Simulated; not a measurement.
Molecular dynamics on a 2×2×1 supercell (20 atoms) of Li2HfN2 (P-3m1), relaxed with r2SCAN. Forces come from r2SCAN: a Langevin thermostat at fixed volume, 300 K, steps of 1 fs. Computed, non-magnetic; the trajectory is short and the cell small, so nothing here is a converged average.

```yaml
crystal:
  lattice:
    - [6.4876598173, 1.0e-10, 0.0]
    - [-3.2438299087, 5.6184782129, 0.0]
    - [0.0, 0.0, 5.4215634876]
  atoms:
    - { symbol: Li, position: [0.3333333333, 0.1666666667, 0.3835266387] }
    - { symbol: Li, position: [0.1666666667, 0.3333333333, 0.6164733613] }
    - { symbol: Hf, position: [0.0, 0.0, 0.0] }
    - { symbol: "N", position: [0.3333333333, 0.1666666667, 0.7783130465] }
    - { symbol: "N", position: [0.1666666667, 0.3333333333, 0.2216869535] }
    - { symbol: Li, position: [0.3333333333, 0.6666666667, 0.3835266387] }
    - { symbol: Li, position: [0.1666666667, 0.8333333333, 0.6164733613] }
    - { symbol: Hf, position: [0.0, 0.5, 0.0] }
    - { symbol: "N", position: [0.3333333333, 0.6666666667, 0.7783130465] }
    - { symbol: "N", position: [0.1666666667, 0.8333333333, 0.2216869535] }
    - { symbol: Li, position: [0.8333333333, 0.1666666667, 0.3835266387] }
    - { symbol: Li, position: [0.6666666667, 0.3333333333, 0.6164733613] }
    - { symbol: Hf, position: [0.5, 0.0, 0.0] }
    - { symbol: "N", position: [0.8333333333, 0.1666666667, 0.7783130465] }
    - { symbol: "N", position: [0.6666666667, 0.3333333333, 0.2216869535] }
    - { symbol: Li, position: [0.8333333333, 0.6666666667, 0.3835266387] }
    - { symbol: Li, position: [0.6666666667, 0.8333333333, 0.6164733613] }
    - { symbol: Hf, position: [0.5, 0.5, 0.0] }
    - { symbol: "N", position: [0.8333333333, 0.6666666667, 0.7783130465] }
    - { symbol: "N", position: [0.6666666667, 0.8333333333, 0.2216869535] }
kpoints:
  mp_grid: { grid: [3, 3, 3] }
hamiltonian:
  xc: r2scan
  pseudopotentials: { paw: { folder: soft_1 } }
scf:
  occupations: { method: fermi_dirac, width: 0.026 }
md:
  ensemble: nvt_langevin
  temperature: 300
  timestep: 1.0
  n_steps: 30
  initial_velocities: maxwell_boltzmann
  seed: 7282
```

Command: `dft run input.yaml --threads 4 --pin off --max-ram 4608MiB --backend cpu --events-out ev --progress --plain --runs-dir out`. It ended after 7.6 min on 4 threads of Arm Neoverse N1, with other jobs on the host; peak host memory 1.4 GiB.

```
step  t (fs)  T (K)  free energy F from step 0 (meV/atom)  kinetic energy (meV/atom)  largest force (eV/Å)
   0       0    285                                   0.0                       36.8                  0.00
   1       1    296                                   0.3                       38.2                  0.20
   2       2    300                                   1.3                       38.8                  0.40
   3       3    296                                   2.8                       38.3                  0.61
   4       4    287                                   4.9                       37.1                  0.81
   5       5    272                                   7.4                       35.2                  1.00
   6       6    235                                  10.1                       30.4                  1.15
   7       7    220                                  13.1                       28.4                  1.30
   8       8    201                                  16.3                       26.0                  1.44
   9       9    174                                  19.4                       22.5                  1.57
  10      10    148                                  22.2                       19.2                  1.67
  11      11    120                                  24.6                       15.5                  1.74
  12      12    104                                  26.7                       13.4                  1.79
  13      13    100                                  28.5                       12.9                  1.82
  14      14     98                                  29.9                       12.6                  1.83
  15      15     97                                  30.9                       12.5                  1.82
  16      16    102                                  31.5                       13.2                  1.78
  17      17    105                                  31.6                       13.5                  1.73
  18      18    112                                  31.3                       14.4                  1.66
```

The temperature starts at 285 K, is lowest at step 15 (97 K, 15 fs) and ends at 112 K. The thermostat hasn't had time to restore it. The atoms start on their lattice sites with kinetic energy alone, so much of it first passes into potential energy. By the last step the atoms have moved 0.08 Å in the root mean square, the drift of the whole cell taken out, 0.17 Å at most. The job's limit cut the run after 18 of 30 steps.

Positions (Å) and forces (eV/Å) at step 18:
```
Li   1.620   0.924   2.111    -0.078  -0.023  -0.253
Li  -0.039   1.812   3.298    -0.171   0.055   0.192
Hf   0.004   0.004  -0.030    -0.789   0.202   0.575
N    1.580   0.884   4.220     0.737   0.568  -0.094
N   -0.020   1.764   1.157     0.061   1.422   0.617
Li   0.092   3.734   2.224    -0.647   0.064  -0.745
Li  -1.780   4.699   3.393     0.698  -0.239  -0.496
Hf  -1.639   2.846   0.009     0.324  -0.725   0.360
N   -0.040   3.746   4.243     0.150   0.064   0.098
N   -1.659   4.694   1.223     0.822  -0.363  -0.157
Li   4.892   0.835   1.993    -0.121   0.601   0.567
Li   3.240   1.790   3.366     0.206   0.235  -0.252
Hf   3.231  -0.001   0.029     0.248  -0.362  -0.194
N    4.883   0.925   4.191    -0.665  -0.075   0.370
N    3.194   1.933   1.276     0.284  -0.982  -0.983
Li   3.211   3.736   2.074     0.233  -0.105  -0.060
Li   1.665   4.612   3.286    -0.133   0.560   0.620
Hf   1.617   2.790  -0.018    -0.193   0.188   0.577
N    3.176   3.729   4.258     0.569  -0.468  -0.588
N    1.702   4.697   1.219    -1.533  -0.618  -0.155
```

The PAW potentials are those of the set soft_1; totals can't be set beside those of other sets.
